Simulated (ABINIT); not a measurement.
Crystal: In2Se3.

```xyz
5
Lattice="3.9754 0.0000 0.0000 1.9861 3.4440 0.0000 0.0164 0.0283 9.8641" Properties=species:S:1:pos:R:3 pbc="T T T"
In    3.9765    2.2985    1.8705
In    2.0014    1.1738    7.9936
Se    3.9893    2.3226    6.6715
Se    1.9886    1.1498    3.1926
Se    0.0000    0.0000    0.0000
```

The cell comes from a database or a generator and needn't be the stable form of this composition.

```yaml
Program: ABINIT 10.8.3 (patched build)
Task: relaxation of cell and atoms
Functional: LDA
Potentials_or_basis: JTH PAW LDA v2.0
Cutoff: 599 eV
k_mesh: 5 × 5 × 2
Occupations: fermi-dirac, width 0.05 eV
Spin: no spin polarisation
```

At the start: pressure -2.6 GPa; volume 27.01 Å³/atom.

Where does the relaxation end?

Over 26 steps the energy falls by 19.5 meV/atom and the volume is 23.95 Å³/atom (-11.3 %); space group P-3m1 (No. 164, to 0.05 Å).

The path:
| step | energy change (eV) | largest force (eV/Å) | pressure (GPa) | volume (Å³) |
| --- | --- | --- | --- | --- |
| 1 | 0.0000 | 0.1507 | -2.61 | 135.05 |
| 2 | -0.0164 | 0.1005 | -2.14 | 133.98 |
| 3 | -0.0484 | 0.2198 | 0.09 | 129.30 |
| 4 | -0.0499 | 0.1910 | -0.01 | 129.37 |
| 5 | -0.0550 | 0.0619 | -0.16 | 128.89 |
| 6 | -0.0553 | 0.0857 | -0.09 | 128.60 |
| 7 | -0.0559 | 0.1095 | 0.02 | 128.19 |
| 8 | -0.0574 | 0.1412 | 0.20 | 127.42 |
| 9 | -0.0607 | 0.1784 | 0.47 | 125.86 |
| 10 | -0.0671 | 0.2022 | 0.76 | 123.45 |
| 11 | -0.0795 | 0.1176 | 1.26 | 118.95 |
| 12 | -0.0509 | 0.2236 | 1.85 | 114.54 |
| 13 | -0.0918 | 0.0762 | 0.31 | 119.69 |
| 14 | -0.0938 | 0.0445 | 0.09 | 119.83 |
| 15 | -0.0951 | 0.0460 | -0.06 | 119.83 |
| 16 | -0.0956 | 0.0472 | -0.07 | 119.80 |
| 17 | -0.0968 | 0.0597 | -0.03 | 119.73 |
| 18 | -0.0973 | 0.0447 | 0.00 | 119.75 |
| 19 | -0.0975 | 0.0202 | 0.01 | 119.79 |
| 20 | -0.0975 | 0.0139 | 0.00 | 119.80 |
| 21 | -0.0975 | 0.0138 | 0.00 | 119.79 |
| 22 | -0.0976 | 0.0140 | -0.01 | 119.76 |
| 23 | -0.0976 | 0.0127 | -0.01 | 119.73 |
| 24 | -0.0976 | 0.0080 | 0.00 | 119.72 |
| 25 | -0.0976 | 0.0034 | 0.00 | 119.73 |
| 26 | -0.0976 | 0.0015 | 0.00 | 119.75 |

Final structure:
```
In Se
1.0
     3.93480    0.00125   -0.00114
     1.96689    3.40744   -0.00192
     0.01346    0.02417    8.93321
In Se
2 3
Direct
  0.66687 0.66552 0.20098
  0.33313 0.33448 0.79902
  0.66640 0.66874 0.64839
  0.33360 0.33126 0.35161
  0.00000 0.00000 0.00000
```

Caveat: the k mesh is coarse (spacing up to 0.36 Å⁻¹), so the values aren't converged.

The LDA cell relaxation behind this (5 atoms in its input) took 17 min (wall time) on 4 MPI ranks of Arm Neoverse V2. Command: `mpirun --bind-to none -np 4 abinit run.abi > log 2>&1`. The host was shared with other jobs, which can slow a run.
